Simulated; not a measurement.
# YGeAu: frozen-core PAW against all-electron methods

```
Y Ge Au
1.0
     4.41000    0.00000    0.00000
    -2.20500    3.81917    0.00000
     0.00000    0.00000    7.30860
Y Ge Au
2 2 2
Direct
  0.00000 0.00000 0.03410
  0.00000 0.00000 0.53410
  0.33333 0.66667 0.82500
  0.66667 0.33333 0.32500
  0.33333 0.66667 0.25000
  0.66667 0.33333 0.75000
```

Atoms are numbered in the order listed.

The cell is COD entry 1510171, as deposited and not checked against the literature; nothing was relaxed.

No spin–orbit coupling, which matters for the heavy atoms here.

Methods: DFT, PBE, PAW with the program's default frozen-core files, scalar-relativistic; DFT, PBE, all-electron PAW with datasets made for the crystal, scalar-relativistic; DFT, PBE, all-electron LAPW, scalar-relativistic.

For PAW: a Γ-centred 7×7×4 k mesh, Fermi–Dirac smearing of 0.05 eV, cutoff 420 eV, no spin polarisation. The crystal-made all-electron datasets (AE datasets) take a cutoff of 280 eV at this cell. LAPW targets a basis error of 1 meV/atom. The runs share mesh, smearing and spin set-up. Plane-wave (PAW) pressures include the program's estimate of the Pulay term.

Stress and pressure are positive in compression.

Spin–orbit coupling is left out, which moves gradients at and beside heavy atoms by some per cent and at worst by a factor of two.

In a metal, gradients converge slowly with the k mesh: the values move by tens of per cent from one mesh to another, at times in sign, so only the comparison on one mesh counts.

Levels count from the Fermi level.

```csv
quantity,PAW,AE datasets,LAPW
pressure (GPa),3.67,3.67,3.68
stress xx (GPa),4.18,4.20,4.20
stress zz (GPa),2.63,2.63,2.63
"force on Ge3, z (eV/Å)",0.030,0.030,0.029
"force on Au5, z (eV/Å)",-0.020,-0.021,-0.021
highest filled level at L (eV),-1.558,-1.559,-1.559
lowest empty level at L (eV),0.475,0.474,0.474
highest filled level at M (eV),-1.709,-1.710,-1.709
lowest empty level at M (eV),0.035,0.035,0.035
highest filled level at A (eV),-0.586,-0.586,-0.586
lowest empty level at A (eV),0.228,0.227,0.227
field gradient Vzz at Ge3 (10²¹ V/m²),3.93,3.98,–
field gradient Vzz at Au5 (10²¹ V/m²),15.72,16.30,–
```

PAW's pressure differs from the LAPW value by about 0.01 GPa or less.

Time and hardware: 3 timed runs behind this (inputs of 6 atoms) needed 43 s to 3.8 min of wall time each, on 2 threads (processor not recorded). The program was a development build.
